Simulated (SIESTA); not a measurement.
# Li2HfO3 under changes of volume

One of the cells (11.020 Å³/atom); the others are scaled copies at fixed shape and fractional positions:

```
CELL_PARAMETERS angstrom
4.85257 -2.11026 0.00000
4.85257 2.11026 0.00000
-0.06964 0.00000 3.22845
ATOMIC_POSITIONS crystal
Hf 0.00000 0.00000 0.00000
O 0.14024 0.14024 0.50933
O 0.50000 0.50000 0.00000
O 0.85976 0.85976 0.49067
Li 0.34331 0.34331 0.49281
Li 0.65669 0.65669 0.50719
```

The cell comes from a database or a generator and needn't be the stable form of this composition.

* Program: SIESTA 5.4.2
* Functional: PBEsol
* Potentials or basis: PseudoDojo 0.4 standard (PBEsol files)
* Basis: DZP (energy shift 0.003 Ry; two zetas on semicore shells)
* Grid cutoff: 800 Ry
* Energy shift: 0.003 Ry
* k mesh: 7 × 7 × 8
* Occupations: fermi-dirac, width 0.05 eV
* Spin: no spin polarisation

```tsv
volume (Å³/atom)	energy over the lowest point (meV/atom)	pressure (GPa)	gap on the mesh (eV)	largest force (eV/Å)
10.156	14.35	9.3	3.99	0.928
10.372	?	?	?	?
10.588	0.00	1.6	3.89	0.358
11.020	4.37	-4.7	3.79	0.124
11.236	12.48	-7.3	3.74	0.335
11.452	23.97	-9.7	3.69	0.527
```

Task: What does the run at 10.372 Å³/atom give?

Result: Energy over the lowest point 4.58 meV/atom; pressure 5.2 GPa; gap on the mesh 3.94 eV; largest force 0.631 eV/Å.

Worked out: A Birch-Murnaghan fit of order 3 (a polynomial in V^(-2/3)) to the other rows has its minimum at 10.69 Å³/atom with B0 = V·E''(V) = 163 GPa and B' = 4.2 at fixed shape and positions, which overstates the stiffness. It gives 4.58 meV/atom at 10.372 Å³/atom, against the run's 4.58, and -dE/dV = 5.3 GPa, against 5.2. A straight line through the other rows of the gap, of slope -2.5 eV per unit of ln V, gives 3.94 eV, against the run's 3.94.

Energies are extrapolated to zero smearing.

Caveats: short orbitals over semicore shells can move pressures by several GPa; spin-orbit coupling is left out, which moves the levels of the heavy elements; an odd mesh through Γ misses points on the zone boundary, where band edges often lie; the basis of atomic orbitals isn't converged, which shifts pressures, moduli and gaps.

Cost: 6 timed runs behind this (PBEsol single point; inputs of 6 atoms) took 2.7 to 3 min of wall time each (median 2.8 min), on one thread of Intel Xeon 6975P-C (Granite Rapids). Launch command of the longest: `siesta Li2HfO3.fdf > Li2HfO3.out 2>&1`. The hosts were shared with other jobs, which can slow a run.
